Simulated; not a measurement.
Level of theory: DFT PBE, scalar-relativistic, plane waves, PAW. Settings: cutoff 420 eV, Γ-centred meshes spaced at most about 0.3 Å⁻¹, and about 0.25 Å⁻¹ or finer for metals (2π included), Gaussian smearing. No spin polarisation.

These are static total energies at zero pressure.

Two relaxed structures of Y₂Cl₃:

A.

```xyz
5
Lattice="3.6578 0.0000 0.0000 0.0000 3.6578 0.0000 0.0000 0.0000 9.6835" Properties=species:S:1:pos:R:3 pbc="T T T"
Y     1.8289    0.0000    1.9321
Y     0.0000    1.8289    7.7514
Cl    0.0000    1.8289    3.1149
Cl    1.8289    0.0000    6.5686
Cl    1.8289    1.8289    0.0000
```

B.

```xyz
10
Lattice="7.9947 -1.9258 0.0000 7.9947 1.9258 0.0000 -5.2911 0.0000 8.9936" Properties=species:S:1:pos:R:3 pbc="T T T"
Y    10.0264    0.0000    6.3840
Y     0.6720    0.0000    2.6097
Y     4.2955    0.0000    8.5701
Y     6.4029    0.0000    0.4236
Cl   -3.2564    0.0000    6.6601
Cl   13.9547    0.0000    2.3335
Cl    2.9318    0.0000    1.0642
Cl    7.7665    0.0000    7.9294
Cl    7.9195    0.0000    4.5467
Cl    2.7789    0.0000    4.4470
```

Problem. Which would you expect to be lower, and how large is the difference?

Solution. B is lower, by 0.34 eV/atom. A has space group P-4m2 (No. 115), 25.9 Å³/atom and no gap on its mesh; B has space group C2/m (No. 12), 27.7 Å³/atom and a gap of 0.79 eV. Counting Cl atoms around Y (those within 1.25 times the shortest such distance or 1.15 times the sum of covalent radii; a slash parts the counts of unlike sites), A has Y 6 and B has Y 4/5. In A, Y has 2 Cl at 2.66 Å and 4 Cl at 2.84 Å; Cl on a site of symmetry 2mm has 4 Y at 2.84 Å; around Cl on a site of symmetry -4m2 lie 4 Y at 2.66 Å. In B, Y on its first site has 5 Cl at 2.72–2.83 Å; Y on its second site is surrounded by 4 Cl at 2.75–2.78 Å; Cl on its first site is surrounded by 3 Y at 2.72–2.75 Å; 2 more sites not described. Origin: A, invented; B, reached from a Materials Project cell.

No dispersion correction is applied, so the spacing and binding between layers, chains or molecules are poorly described (P-4m2), and this can change margins and order among such cells. Kohn–Sham gaps at this level usually fall short of measured ones. In P-4m2 an odd number of electrons in the primitive cell allows no gap without spin; a larger cell or a magnetic state could open one. A magnetic state wasn't ruled out in cells without spin, among them P-4m2. Cells relaxed within their symmetry can be saddle points.
